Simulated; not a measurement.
**How far is PAW off for YHg2?**

```yaml
crystal:
  lattice:
    - [4.77100, -0.04771, -0.04771]
    - [-2.42682, 4.15566, -0.01746]
    - [-0.03536, -0.03536, 3.53600]
  atoms:
    - { symbol: Y, position: [0.00000, 0.00000, 0.00000] }
    - { symbol: Hg, position: [0.33333, 0.66667, 0.50000] }
    - { symbol: Hg, position: [0.66667, 0.33333, 0.50000] }
```

Atoms are numbered in the order listed.

Conventional cell: a = 3.536 Å, b = 4.730 Å, c = 4.771 Å, α = 60.86°, β = 88.86°, γ = 88.43°. Around Y (atom 1) lie 12 Hg at 3.21 to 3.30 Å and 2 Y at 3.54 Å. Hg (atom 2) is surrounded by 3 Hg at 2.73 to 2.78 Å.

The cell is COD entry 1522355, as deposited and not checked against the literature; nothing was relaxed. The listed cell was then made from it by scaling, straining or moving an atom.

Spin polarisation is left out, and whether a magnetic state lies lower isn't shown here.

Spin–orbit coupling is left out, though it moves levels of the heavy atoms by tenths of an eV or more.

Levels of theory: DFT, PBEsol, PAW with the program's default frozen-core files, scalar-relativistic; DFT, PBEsol, all-electron PAW with datasets made for the crystal, scalar-relativistic.

For PAW: a Γ-centred 10×10×12 k mesh, Fermi–Dirac smearing of 0.03 eV, cutoff 420 eV, no spin polarisation; the PAW files were made with PBE, and the program remakes their frozen cores for this functional. The crystal-made all-electron datasets (AE datasets) take a cutoff of 260 eV at this cell. The runs share mesh, smearing and spin set-up. Plane-wave (PAW) pressures include the program's estimate of the Pulay term.

Stress and pressure are positive in compression.

The change that made this cell: equal xy, yz and zx engineering shear strains of -2 %.

No spin–orbit coupling: at heavy atoms the gradients can be off by tens of per cent for that reason.

In a metal, gradients converge slowly with the k mesh: the values move by tens of per cent from one mesh to another, at times in sign, so only the comparison on one mesh counts.

```json
{"quantity": "pressure (GPa)", "PAW": "0.49", "AE datasets": "0.50"}
{"quantity": "stress xx (GPa)", "PAW": "1.58", "AE datasets": "1.59"}
{"quantity": "stress yy (GPa)", "PAW": "1.52", "AE datasets": "1.53"}
{"quantity": "stress zz (GPa)", "PAW": "-1.62", "AE datasets": "-1.62"}
{"quantity": "stress yz (GPa)", "PAW": "0.64", "AE datasets": "0.64"}
{"quantity": "stress xz (GPa)", "PAW": "0.64", "AE datasets": "0.64"}
{"quantity": "stress xy (GPa)", "PAW": "1.13", "AE datasets": "1.13"}
{"quantity": "force on Hg2, x (eV/Å)", "PAW": "0.119", "AE datasets": "0.120"}
{"quantity": "largest principal field gradient Vzz at Y1 (10²¹ V/m²)", "PAW": "-1.98", "AE datasets": "-1.94"}
{"quantity": "largest principal field gradient Vzz at Hg2 (10²¹ V/m²)", "PAW": "31.07", "AE datasets": "30.83"}
```

PAW's pressure differs from the AE datasets value by about 0.01 GPa or less.

Cost: of two timed runs behind this (inputs of 3 atoms), the shorter took 62 s of wall time and the longer 2.7 min, on one thread of Arm Neoverse V1. Launch command: `dft run input.yaml --threads 1 --pin off --max-ram 4096MiB --backend cpu --events-out ev --progress --plain --runs-dir out`. The hosts were shared with other jobs. The program was a development build.
